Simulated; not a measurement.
The following input was run with an electronic-structure code.

```yaml
crystal:
  lattice:
    - [4.0102228617, 0.0, 0.0]
    - [0.0, 4.0102228617, 0.0]
    - [0.0, 0.0, 4.0102228617]
  atoms:
    - { symbol: Cu, position: [0.5, 0.0, 0.0] }
    - { symbol: Cu, position: [0.0, 0.5, 0.0] }
    - { symbol: Cu, position: [0.0, 0.0, 0.5] }
    - { symbol: Pd, position: [0.5, 0.5, 0.5] }
    - { symbol: "N", position: [0.0, 0.0, 0.0] }
basis:
  ecutwfc: 420
kpoints:
  mp_grid: { grid: [10, 10, 10] }
hamiltonian:
  xc: pbe
scf:
  occupations: { method: gaussian, width: 0.1 }
output:
  forces: true
  stress: true
  eigenvalues: true
```

Launched with
```bash
dft run input.yaml --threads 1 --pin off --max-ram 2560MiB --backend cpu --events-out ev --progress --plain --runs-dir out
```

Computed with an electronic-structure code, DFT PBE, scalar-relativistic, plane waves, PAW.

Abridged output (final results; tables in files aren't shown):

```
SCF 1 converged in 7 iterations: F = -27231.538803 eV  dr2 = 7.77e-8
SCF converged after 7 iterations
Free energy (F): -27231.538803 eV
Harris-Foulkes:  -27231.538803 eV  (|F-HF|=4.54e-8)
Internal energy: -27231.535984 eV  (E = F + TS)
E sigma→0 (E₀):  -27231.537394 eV
Entropy (-TS):   -0.002819 eV (-0.564 meV/atom)
Fermi energy:    14.504063 eV
--- Per-component energies (eV) ---
  E_band       = -1410.095643
  E_kinetic    = 1535.039447
  E_local      = -15514.776772  (includes V_loc(G=0)·N_el)
  E_nonlocal   = 1439.374508
  E_hartree    = 6734.669532
  E_xc         = -492.102892
  E_vxc        = -627.541987  (∫ρ·V_xc dr)
  E_paw        = -8870.460590  (= ΣΔE_a)
  E_vpaw       = -1711.550538  (= ΣTr[D̂ρ^β])
  E_aug_tail   = 0.000971  (compensation charges beyond the density's cutoff)
  E_ewald      = -12063.280188
  E_smearing   = -0.002819  (= −TS)
--- Forces (eV/Å), atoms counted from 1 ---
  atom   1  Cu     0.00000000     0.00000000     0.00000000
  atom   2  Cu     0.00000000     0.00000000     0.00000000
  atom   3  Cu     0.00000000     0.00000000     0.00000000
  atom   4  Pd     0.00000000     0.00000000     0.00000000
  atom   5  N      0.00000000     0.00000000     0.00000000
--- Stress (GPa, compression-positive) ---
      -12.123523       0.000000       0.000000
        0.000000     -12.123523       0.000000
        0.000000       0.000000     -12.123523
  P = ⅓ Tr σ = -12.1235 GPa (-121.235 kbar)
--- Band table (eV; the first three rows and the last of 56) ---
  k-point 0: bands = ["-98.2202", "-98.2171", "-98.2171", "-69.0263", "-55.7989", "-55.7989", "-55.7989", "-55.4925", "-55.4925", "-55.4925", "-55.4903", "-55.4903", "-55.4903", "-34.7899", "-34.7899", "-34.7899", "-1.5007", "8.4049", "10.0503", "10.0503", "10.0503", "10.2204", "10.2204", "10.4848", "10.4848", "10.4848", "11.5734", "11.5734", "11.5734", "11.8068", "11.8068", "12.4038", "12.4038", "12.4038", "12.4875", "13.1569", "13.1569", "13.6380", "13.6380", "13.6380", "14.1792", "19.1041", "19.1041", "19.1041", "19.7400", "19.7400", "24.3792", "24.3792"]
  k-point 1: bands = ["-98.2201", "-98.2173", "-98.2172", "-69.0263", "-55.7989", "-55.7989", "-55.7989", "-55.4926", "-55.4925", "-55.4925", "-55.4904", "-55.4904", "-55.4904", "-34.7901", "-34.7899", "-34.7899", "-1.4715", "8.4108", "9.7402", "9.9022", "9.9022", "10.2670", "10.3010", "10.5094", "10.6314", "10.6314", "11.5482", "11.6029", "11.6029", "11.8092", "11.9196", "12.4038", "12.4317", "12.4317", "12.4674", "13.1396", "13.1787", "13.5579", "13.5579", "13.6352", "14.2990", "18.2915", "19.1848", "19.1848", "19.7157", "20.5320", "24.0980", "24.2488"]
  k-point 2: bands = ["-98.2199", "-98.2175", "-98.2172", "-69.0263", "-55.7988", "-55.7988", "-55.7988", "-55.4927", "-55.4924", "-55.4924", "-55.4906", "-55.4906", "-55.4904", "-34.7907", "-34.7899", "-34.7899", "-1.3928", "8.2760", "9.4196", "9.6718", "9.6718", "10.3936", "10.3983", "10.5808", "10.8587", "10.8587", "11.4754", "11.6810", "11.6810", "11.8140", "12.0098", "12.4039", "12.4066", "12.5114", "12.5114", "13.0942", "13.2082", "13.3509", "13.3509", "13.6279", "14.5882", "17.3174", "19.3778", "19.3778", "19.6475", "21.5721", "23.5161", "23.9736"]
  k-point 55: bands = ["-98.2182", "-98.2182", "-98.2182", "-69.0262", "-55.8176", "-55.7891", "-55.7891", "-55.5001", "-55.5001", "-55.5001", "-55.4833", "-55.4833", "-55.4833", "-34.7916", "-34.7916", "-34.7916", "-0.5267", "7.3658", "7.3658", "7.3658", "10.5376", "10.7367", "10.7367", "10.7367", "11.5174", "11.5174", "11.5174", "11.7503", "11.7503", "12.3966", "12.3966", "12.3966", "12.7781", "12.7781", "12.7781", "13.4413", "13.4413", "14.0975", "14.0975", "14.0975", "14.7468", "14.7468", "14.7468", "18.1627", "21.7819", "21.7819", "21.7819", "22.9864"]
```

The calculation finished and met its thresholds.

The run took 9.8 s on 1 thread of Arm Neoverse V1 (shared host), peak memory 0.41 GiB.